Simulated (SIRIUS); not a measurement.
A run of SIRIUS 7.10.0:

File sirius.json:

```json
{
  "control": {
    "processing_unit": "cpu",
    "verbosity": 2,
    "num_bands_to_print": 37,
    "print_forces": true,
    "print_stress": true
  },
  "parameters": {
    "electronic_structure_method": "pseudopotential",
    "xc_functionals": ["XC_GGA_X_PBE", "XC_GGA_C_PBE"],
    "gk_cutoff": 10.1,
    "pw_cutoff": 20.2,
    "ngridk": [4, 4, 3],
    "shiftk": [0, 0, 0],
    "smearing": "fermi_dirac",
    "smearing_width": 0.0018374661,
    "num_bands": 37,
    "num_mag_dims": 0,
    "num_dft_iter": 100,
    "energy_tol": 1e-08,
    "density_tol": 1e-06
  },
  "iterative_solver": {
    "type": "davidson",
    "min_tolerance": 1e-09,
    "tolerance_scale": [0.1, 0.25]
  },
  "mixer": {
    "type": "anderson",
    "beta": 0.7,
    "max_history": 8
  },
  "settings": {
    "tol_ne": 1e-10,
    "pseudo_grid_cutoff": 6.5
  },
  "unit_cell": {
    "lattice_vectors": [
      [6.885962844246, 0.0, 0.0],
      [-3.442981422218, 5.963418752699, 0.0],
      [0.0, 0.0, 10.825284974432]
    ],
    "atom_coordinate_units": "lattice",
    "atom_types": ["Cd", "O"],
    "atom_files": {
      "Cd": "Cd.json",
      "O": "O.json"
    },
    "atoms": {
      "Cd": [
        [0.3333333333, 0.6666666667, 0.99866152],
        [0.6666666667, 0.3333333333, 0.49866152]
      ],
      "O": [
        [0.3333333333, 0.6666666667, 0.38623848],
        [0.6666666667, 0.3333333333, 0.88623848]
      ]
    }
  }
}
```

Potentials or basis: PseudoDojo 0.5 PBE standard (scalar relativistic).

The run is started by

```bash
$ upf_to_json Cd.upf
$ upf_to_json O.upf
$ OMP_NUM_THREADS=1 sirius.scf --input=sirius.json --output=out.json --task=0
```

Hardware: 1 thread of Arm Neoverse V1, on a shared host.

Q: Estimate the wall time of this run.

A: Run time: 71 s on 1 thread of Arm Neoverse V1, with other jobs on the host, peak memory 0.41 GiB. Counts: scf iterations 12, k points 8, plane waves 7727, bands 37.
